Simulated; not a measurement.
## Point defect: O interstitial in ZnSe

These are results of DFT PBE, scalar-relativistic, plane waves, PAW, not measurements. Run with 420 eV cutoff, 2×2×2 k-mesh, shifted by half a step, Gaussian smearing of 0.01 eV, collinear spin in charge -1 alone.

Host crystal, relaxed:

```cif
data_structure
_symmetry_space_group_name_H-M 'P 1'
_symmetry_Int_Tables_number 1
_cell_length_a 4.0530
_cell_length_b 4.0530
_cell_length_c 4.0530
_cell_angle_alpha 60.000
_cell_angle_beta 60.000
_cell_angle_gamma 60.000
_cell_volume 47.08
loop_
_atom_site_label
_atom_site_type_symbol
_atom_site_fract_x
_atom_site_fract_y
_atom_site_fract_z
_atom_site_occupancy
Zn1 Zn 0.00000 0.00000 0.00000 1
Se1 Se 0.75000 0.75000 0.75000 1
```

Supercell of 32 atoms, rows in host cell vectors: 1 -3 1; -3 1 1; 1 1 -3. Atoms relax at the host's cell, keeping the symmetry that the supercell leaves at the site. The cell is small, so energies carry finite-size errors of tenths of an eV. The host's Kohn–Sham gap is 1.15 eV. Atoms are taken from and returned to the elements' standard states. Charged cells are corrected for image charges with the computed static dielectric tensor (mean 10.8) and aligned with the host's potential at far atoms (alignment terms reach 0.44 eV; the program doubts the alignment in some charges, where it is up to 0.44 eV). No band-filling term is added, and the Fermi level counts from the host's valence band top.

Defect: O interstitial at (0.250, 0.250, 0.250) of the host cell.

(1) What is the formation energy of the neutral defect?

(2) Does the neutral defect carry a moment, and how do its surroundings relax?

(3) Charges 0, -1, -2 were computed. Which is stable where in the gap?

Results:

(1) 2.01 eV.

(2) The neutral run had no spin polarisation, so a moment wasn't tested. The nearest neighbours before are 4 Zn at 2.48 Å, 6 Se at 2.87 Å; after relaxation the atoms near the site are 4 Zn at 2.08 Å; the largest move is 0.40 Å.

(3) Among the charges computed the stable one is -1 at the valence band top, changing to -2 at 0.38 eV. In charge 0 the extra carrier would gain by moving to a band edge of the host, so it isn't bound in the gap. In charge 0, -1 the cell has partly filled bands: a level of the defect may be part filled, the carrier may sit in the host's bands, or levels may cross between the k points, so transitions that involve it are doubtful. Without the alignment that the program doubts, the level (0/-1) would lie at 0.11 eV, inside the gap, so these runs don't decide whether the defect changes charge there. Other sites of the defect weren't tried. Levels between neighbouring charges: (0/-1) -0.02 eV, (-1/-2) 0.38 eV.

Timing: 7 of the runs behind this (inputs of 2 to 33 atoms) needed 9.8 s to 2.4 min of wall time each (median 39 s), on 1 to 4 threads of Intel Xeon Platinum 8488C (Sapphire Rapids) or Intel Xeon at 2.6 GHz (Ice Lake), where recorded. Of these: PBE single point (32 atoms), 12 s on 4 threads; PBE relaxation (3 runs, 33 atoms), 51 s to 2.4 min each on 4 threads. Launch command of the longest: `dft run input.yaml --threads 4 --pin off --max-ram 10240MiB --backend cpu --events-out ev --progress --plain --runs-dir out`. This isn't a like-for-like benchmark. Some machines were shared, and the program was a development build.
